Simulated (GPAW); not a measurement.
Here is a GPAW 26.7.0 calculation.

run.py

```python
from ase import Atoms
from ase.eos import EquationOfState
from ase.io import Trajectory
from ase.units import GPa
from gpaw import GPAW, PW

atoms = Atoms(['Bi', 'Te', 'Te', 'Te'],
              cell=[[2.1583991894, 1.246152353, 8.2915284248],
                    [-2.1583991894, 1.246152353, 8.2915284248],
                    [0.0, -2.492304706, 8.2915284248]],
              scaled_positions=[[0.607435, 0.607435, 0.607435],
                                [0.19482, 0.19482, 0.19482],
                                [0.022723, 0.022723, 0.022723],
                                [0.776523, 0.776523, 0.776523]],
              pbc=True)

traj = Trajectory('eos.traj', 'w')
volumes, energies = [], []
for x in [0.94, 0.96, 0.98, 1.0, 1.02, 1.04, 1.06]:
    a = atoms.copy()
    a.set_cell(atoms.cell * x**(1 / 3), scale_atoms=True)
    calc = GPAW(mode=PW(600),
                xc='PBE',
                kpts={'size': (5, 5, 5), 'gamma': True},
                occupations={'name': 'fermi-dirac', 'width': 0.05},
                nbands=29,
                convergence={'density': 1e-05, 'energy': 1e-05},
                maxiter=150,
                txt=f'eos-{x:.2f}.txt')
    a.calc = calc
    energies.append(a.get_potential_energy(force_consistent=True))
    volumes.append(a.get_volume())
    p = -a.get_stress()[:3].mean() / GPa
    calc.write(f'eos-{x:.2f}.gpw')
    traj.write(a)
    print(f'{x:.2f} {volumes[-1]:10.4f} A^3 {energies[-1]:14.6f} eV {p:9.3f} GPa', flush=True)

v0, e0, B = EquationOfState(volumes, energies, eos='birchmurnaghan').fit()
print(f'V0 = {v0:.4f} A^3, E0 = {e0:.6f} eV, B0 = {B / GPa:.2f} GPa')
```

Potentials or basis: GPAW PAW data sets (gpaw-data 1.2.1), pw.

Command:

```bash
$ OMP_NUM_THREADS=1 python run.py
```

Question: Predict the bulk modulus at fixed shape and positions.

Answer: 47 GPa.

Question: Estimate the pressure derivative of the bulk modulus.

Answer: 4.8.

Question: Estimate the equilibrium volume.

Answer: 33.15 Å³/atom.

Energy against volume, from the lowest point:
```
volume (Å³/atom)  energy (meV/atom)
          31.445              13.79
          32.114               4.61
          32.783               0.19
          33.453               0.00
          34.122               3.59
          34.791              10.53
          35.460              20.46
```

Caveat: the cell was scaled at fixed shape and fractional positions, which overstates the stiffness of a crystal with free parameters, most of all of layers and chains; the program warned that so skewed a cell can give wrong results.

Cost: the PBE equation of state behind this (4 atoms in its input) needed 16 min of wall time on one thread of Arm Neoverse V2. The host was shared, so the time is rough.
